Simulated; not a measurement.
# NaBi: strain energy, fitted

NaBi, P4/mmm, a = 3.364 Å, c = 4.897 Å. The structure is a Materials Project entry; whether it is the stable form wasn't checked. The program: PBEsol, PAW, 420 eV, Γ-centred 12×12×10 mesh on 2 atoms, Gaussian smearing 0.10 eV; no spin polarisation. Series: biaxial strain in the a-b plane, c and atoms relaxed; x is the strain in per cent. y is the free energy over the unstrained cell, V0 = 27.711 Å³/atom.

```tsv
x (%)	y (meV/atom)
-4.5	?
-3.0	16.08
-1.5	3.84
0.0	0.00
1.5	3.03
3.0	11.19
4.5	23.16
```

Task: Fit y = c2 x² + c3 x³ to the other rows, turn c2 into a modulus, and predict the missing energy.

Result: Least squares on the rows shown. y = 1.5256 x² − 0.085803 x³. In eV per unit strain² c2 is 15.26; M is the biaxial modulus (E = M V0 ε²): 15.26 × 160.2 / (27.711) = 88 GPa. At x = -4.5 the fit asked for gives 38.71 meV/atom. The run gave 37.18 meV/atom, so the fit is 1.53 meV/atom too high, 4.1 % of the span of the series, against an rms of 0.13 meV/atom on the fitted rows. The row lies outside the fitted range. With a term in x⁴ added, a fit to the same known rows predicts 39.64 meV/atom, further off still.

Spin–orbit coupling is left out, which can shift energies with elements as heavy as these.

Wall-clock times with 2 atoms in the input, where recorded: PBEsol single point, 4.5 s; PBEsol cell relaxation (6 runs), 19 to 38 s each. They ran on one thread (processor not recorded). Each time covers all that its run computed. The program was a development build.
